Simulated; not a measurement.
Crystal: Mo2C.

```xyz
3
Lattice="3.0560 0.0000 0.0000 -1.5280 2.6466 0.0000 0.0000 0.0000 4.6390" Properties=species:S:1:pos:R:3 pbc="T T T"
Mo    1.5280    0.8822    3.4803
Mo    0.0000    1.7644    1.1587
C     0.0000    0.0000    2.3195
```

The cell comes from a database or a generator and needn't be the stable form of this composition.

Program: an electronic-structure code. Alike in all runs: no spin polarisation; cell as given; basis error allowed 0.002 eV/atom.

Problem. Order these runs on this cell by their pressure, lowest first.
A. level LDA; potentials or basis all-electron LAPW, scalar-relativistic; k mesh 10 × 10 × 6; cutoff (eV) 303; smearing fermi-dirac 0.05 eV; mesh quality not flagged
B. level PBEsol; potentials or basis all-electron LAPW, non-relativistic; k mesh 10 × 10 × 6; cutoff (eV) 304; smearing fermi-dirac 0.05 eV; mesh quality not flagged
C. level PBEsol; potentials or basis all-electron LAPW, scalar-relativistic; k mesh 6 × 6 × 4; cutoff (eV) 303; smearing fermi-dirac 0.03 eV; mesh quality coarse

Solution. A (-10.5 GPa), C (-6.0 GPa), B (-1.6 GPa).

Caveats: some runs use coarse meshes; the k mesh is thin for a metal, which can move the energy by tens of meV per atom (some runs); relativity is left out, which matters for the heavier elements (some runs).

Not every run made on this cell is shown here.

Wall time of the runs with 3 atoms in the input: PBEsol single point, 6.2 s on 2 threads of Arm Neoverse V2; LDA band structure, 18 s on 2 threads of Arm Neoverse V2; PBEsol band structure, 58 s on 2 threads of AMD EPYC 7571. Each time covers all that its run computed. The hosts were shared, so the times are rough. The program was a development build.
